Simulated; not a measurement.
Structure: MoF₆ (Im-3m) from a database structure, at its r2SCAN+rVV10 minimum. Space group Im-3m (No. 229), cubic; conventional cell a = 6.314 Å, 17.98 Å³ an atom. Around Mo lie 6 F at 1.83 Å; around F lie 1 Mo at 1.83 Å.

```xyz
7
Lattice="-3.1572 3.1572 3.1572 3.1572 -3.1572 3.1572 3.1572 3.1572 -3.1572" Properties=species:S:1:pos:R:3 pbc="T T T"
Mo    0.0000    0.0000    0.0000
F     0.0000    0.0000    4.4861
F     0.0000    0.0000    1.8282
F     1.8282    0.0000    0.0000
F     4.4861    0.0000    0.0000
F     0.0000    4.4861    0.0000
F     0.0000    1.8282    0.0000
```

3 runs of the program on this cell differ in the functional (and in the settings that go with it). Levels are in eV from each run's valence top; v1 is the last filled band, c1 the first empty one.

Run A, mean stress -1.5 GPa (compression positive):
```
                point     v4     v3     v2     v1    c1    c2
                    Γ  -0.35   0.00   0.00   0.00  7.01  7.01
                    H  -0.43  -0.04  -0.04  -0.04  7.01  7.01
                    N  -0.37  -0.17  -0.10  -0.08  6.90  6.90
                    P  -0.67  -0.16  -0.16  -0.16  6.90  6.90
(0.073, 0.302, 0.312)  -0.64  -0.14  -0.14  -0.14  6.87  6.93
     (1/6, 1/3, -1/3)  -0.38  -0.10  -0.09  -0.04  6.94  6.94
```

Run B, mean stress -1.5 GPa (compression positive):
```
                point     v4     v3     v2     v1    c1    c2
                    Γ  -0.36   0.00   0.00   0.00  6.22  6.22
                    H  -0.44  -0.04  -0.04  -0.04  6.22  6.22
                    N  -0.38  -0.17  -0.10  -0.08  6.10  6.10
                    P  -0.67  -0.16  -0.16  -0.16  6.10  6.10
(0.073, 0.302, 0.312)  -0.64  -0.14  -0.14  -0.14  6.08  6.14
     (1/6, 1/3, -1/3)  -0.39  -0.10  -0.09  -0.04  6.15  6.15
```

Run C, mean stress +0.5 GPa (compression positive):
```
                point     v4     v3     v2     v1    c1    c2
                    Γ  -0.36   0.00   0.00   0.00  4.85  4.85
                    H  -0.44  -0.04  -0.04  -0.04  4.85  4.85
                    N  -0.38  -0.16  -0.10  -0.08  4.74  4.74
                    P  -0.66  -0.15  -0.15  -0.15  4.74  4.74
(0.073, 0.302, 0.312)  -0.63  -0.13  -0.13  -0.13  4.72  4.77
     (1/6, 1/3, -1/3)  -0.39  -0.10  -0.08  -0.03  4.78  4.78
```

**Question.** Match the runs to r2SCAN, HSE06, PBE0.

**Answer.** A is PBE0, B is HSE06, C is r2SCAN. In order of the gap: r2SCAN 4.72, HSE06 6.08, PBE0 6.87 eV.

No spin polarisation and no zero-point or thermal motion.

The runs are scalar-relativistic, without spin-orbit coupling.

The stress of a hybrid is loosely converged in these runs.

Where an edge lies off the special points, it is a point of the mesh or the k point where a search put PBE's edge or least direct gap, reused for the other functionals, whose own edges may lie a little apart.

Coordinates of k points refer to the reciprocal vectors of the primitive cell of the runs.

The meshes of the hybrids are coarse, so their gaps aren't converged to the digits shown.

Timing: 6 timed runs behind this (inputs of 7 atoms) took 2.3 to 46 s of wall time each (median 20 s), on 4 threads of Arm Neoverse V1. Of these: PBE band structure, 2.3 s; r2SCAN single point, 3.4 s; r2SCAN+rVV10 relaxation, 28 s; PBE0 single point, 45 s; HSE06 single point, 46 s. Launch command: `dft run input.yaml --threads 4 --pin off --max-ram 5529MiB --backend cpu --events-out ev --progress --plain --runs-dir out`. The times give a sense of scale, and aren't a controlled comparison. The hosts were shared, so the times are rough. The program was a development build.
